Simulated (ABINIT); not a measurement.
The system is LaBi.

```xyz
2
Lattice="0.0000 3.2825 3.2825 3.2825 0.0000 3.2825 3.2825 3.2825 0.0000" Properties=species:S:1:pos:R:3 pbc="T T T"
Bi    3.2825    3.2825    3.2825
La    0.0000    0.0000    0.0000
```

Program: ABINIT 10.8.3 (patched build). Alike in all runs: no spin polarisation; cell as given; cutoff (eV) 680; smearing fermi-dirac 0.05 eV. Hardware: 1 thread of Arm Neoverse V2, on a shared host.

Task: Order these runs on this cell by their wall time, lowest first.
A. task single point; level LDA; potentials or basis JTH PAW LDA v2.0; k mesh 6 × 6 × 6; mesh quality not flagged
B. task single point; level PBEsol; potentials or basis JTH PAW PBE v2.0; k mesh 9 × 9 × 9; mesh quality not flagged
C. task single point; level LDA; potentials or basis JTH PAW LDA v2.0; k mesh 3 × 3 × 3; mesh quality coarse
D. task band structure; level revPBE; potentials or basis JTH PAW PBE v2.0; k mesh 7 × 7 × 7; mesh quality not flagged

Result: C (14 s), A (39 s), B (98 s), D (240 s).

Caveats: some runs use coarse meshes.

Runs at the PBE level aren't shown here.
